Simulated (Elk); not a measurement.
# Where the states of SnSb lie

```cif
data_structure
_symmetry_space_group_name_H-M 'Fm-3m'
_symmetry_Int_Tables_number 225
_cell_length_a 6.1386
_cell_length_b 6.1386
_cell_length_c 6.1386
_cell_angle_alpha 90.000
_cell_angle_beta 90.000
_cell_angle_gamma 90.000
_cell_volume 231.32
loop_
_atom_site_label
_atom_site_type_symbol
_atom_site_symmetry_multiplicity
_atom_site_Wyckoff_symbol
_atom_site_fract_x
_atom_site_fract_y
_atom_site_fract_z
_atom_site_occupancy
Sn1 Sn 4 b 0.50000 0.00000 0.00000 1
Sb1 Sb 4 a 0.00000 0.00000 0.00000 1
```

The runs use the primitive cell with vectors (0.000, 3.069, 3.069), (3.069, 0.000, 3.069), (3.069, 3.069, 0.000) Å, to which the k mesh refers.

The cell is the one relaxed in the Materials Project (mp-10635), not relaxed further here; entries there can be hypothetical.

Spin–orbit coupling is left out, though it moves levels of the heavy atoms by tenths of an eV or more.

Method: Elk 11.2.3 with local patches, DFT, PBE, all-electron APW+lo, Dirac cores, scalar-relativistic bands.

Settings: a Γ-centred 9×9×9 k mesh, Fermi–Dirac smearing of 0.0272 eV, R·Kmax = 8 on the mean sphere radius, lmax = 10, no spin polarisation; no run of a second program bears this one out, and levels, gaps and moments can depend on Elk's basis and start.

States per eV and cell, averaged over 0.4 eV, from -5.9 to 3.9 eV, with energies (bin centres) from the Fermi level; empty bins are left out. The partial columns, the largest 5 alone, are parts inside the muffin-tin spheres by angular momentum, or the part between the spheres (interstitial), summed over atoms of an element.

```json
{"E (eV)": "-5.8", "total": "0.49", "interstitial": "0.15", "Sb p": "0.04", "Sn p": "0.01", "Sn s": "0.19", "Sb s": "0.10"}
{"E (eV)": "-5.4", "total": "0.30", "interstitial": "0.08", "Sb p": "0.02", "Sn p": "0.01", "Sn s": "0.11", "Sb s": "0.07"}
{"E (eV)": "-5.0", "total": "0.23", "interstitial": "0.07", "Sb p": "0.02", "Sn p": "0.01", "Sn s": "0.07", "Sb s": "0.05"}
{"E (eV)": "-4.7", "total": "0.38", "interstitial": "0.17", "Sb p": "0.07", "Sn p": "0.05", "Sn s": "0.05", "Sb s": "0.04"}
{"E (eV)": "-4.3", "total": "0.59", "interstitial": "0.30", "Sb p": "0.13", "Sn p": "0.09", "Sn s": "0.04", "Sb s": "0.03"}
{"E (eV)": "-3.9", "total": "0.72", "interstitial": "0.38", "Sb p": "0.17", "Sn p": "0.11", "Sn s": "0.03", "Sb s": "0.02"}
{"E (eV)": "-3.5", "total": "0.82", "interstitial": "0.42", "Sb p": "0.20", "Sn p": "0.13", "Sn s": "0.03", "Sb s": "0.02"}
{"E (eV)": "-3.1", "total": "1.07", "interstitial": "0.55", "Sb p": "0.28", "Sn p": "0.18", "Sn s": "0.02", "Sb s": "0.02"}
{"E (eV)": "-2.7", "total": "1.36", "interstitial": "0.69", "Sb p": "0.37", "Sn p": "0.24", "Sn s": "0.02", "Sb s": "0.01"}
{"E (eV)": "-2.3", "total": "1.34", "interstitial": "0.66", "Sb p": "0.38", "Sn p": "0.23", "Sn s": "0.02", "Sb s": "0.02"}
{"E (eV)": "-2.0", "total": "1.33", "interstitial": "0.64", "Sb p": "0.39", "Sn p": "0.22", "Sn s": "0.03", "Sb s": "0.02"}
{"E (eV)": "-1.6", "total": "1.36", "interstitial": "0.63", "Sb p": "0.41", "Sn p": "0.22", "Sn s": "0.04", "Sb s": "0.02"}
{"E (eV)": "-1.2", "total": "1.34", "interstitial": "0.60", "Sb p": "0.42", "Sn p": "0.20", "Sn s": "0.04", "Sb s": "0.02"}
{"E (eV)": "-0.8", "total": "1.34", "interstitial": "0.59", "Sb p": "0.45", "Sn p": "0.19", "Sn s": "0.05", "Sb s": "0.02"}
{"E (eV)": "-0.4", "total": "1.11", "interstitial": "0.48", "Sb p": "0.36", "Sn p": "0.15", "Sn s": "0.06", "Sb s": "0.02"}
{"E (eV)": "0.0", "total": "1.19", "interstitial": "0.51", "Sb p": "0.33", "Sn p": "0.16", "Sn s": "0.11", "Sb s": "0.03"}
{"E (eV)": "0.4", "total": "1.21", "interstitial": "0.51", "Sb p": "0.31", "Sn p": "0.17", "Sn s": "0.12", "Sb s": "0.03"}
{"E (eV)": "0.7", "total": "0.57", "interstitial": "0.23", "Sb p": "0.14", "Sn p": "0.08", "Sn s": "0.07", "Sb s": "0.03"}
{"E (eV)": "1.1", "total": "0.15", "interstitial": "0.06", "Sb p": "0.03", "Sn p": "0.03", "Sn s": "0.02", "Sb s": "0.01"}
{"E (eV)": "1.5", "total": "0.44", "interstitial": "0.20", "Sb p": "0.04", "Sn p": "0.15", "Sn s": "0.00", "Sb s": "0.01"}
{"E (eV)": "1.9", "total": "1.16", "interstitial": "0.52", "Sb p": "0.14", "Sn p": "0.37", "Sn s": "0.02", "Sb s": "0.05"}
{"E (eV)": "2.3", "total": "1.41", "interstitial": "0.62", "Sb p": "0.19", "Sn p": "0.41", "Sn s": "0.03", "Sb s": "0.07"}
{"E (eV)": "2.7", "total": "1.21", "interstitial": "0.55", "Sb p": "0.18", "Sn p": "0.30", "Sn s": "0.04", "Sb s": "0.06"}
{"E (eV)": "3.1", "total": "1.38", "interstitial": "0.71", "Sb p": "0.20", "Sn p": "0.26", "Sn s": "0.04", "Sb s": "0.05"}
{"E (eV)": "3.4", "total": "1.51", "interstitial": "0.81", "Sb p": "0.23", "Sn p": "0.25", "Sn s": "0.05", "Sb s": "0.04"}
{"E (eV)": "3.8", "total": "1.19", "interstitial": "0.56", "Sb p": "0.23", "Sn p": "0.22", "Sn s": "0.05", "Sb s": "0.04"}
```

Task: Which of the resolved shells contributes most within 0.3 eV of the Fermi level?

Result: Sb p, with 27 % of all states there; Sn p follows with 14 %.

The Elk run behind this (2 atoms in its input) took 63 s on one thread (processor not recorded).
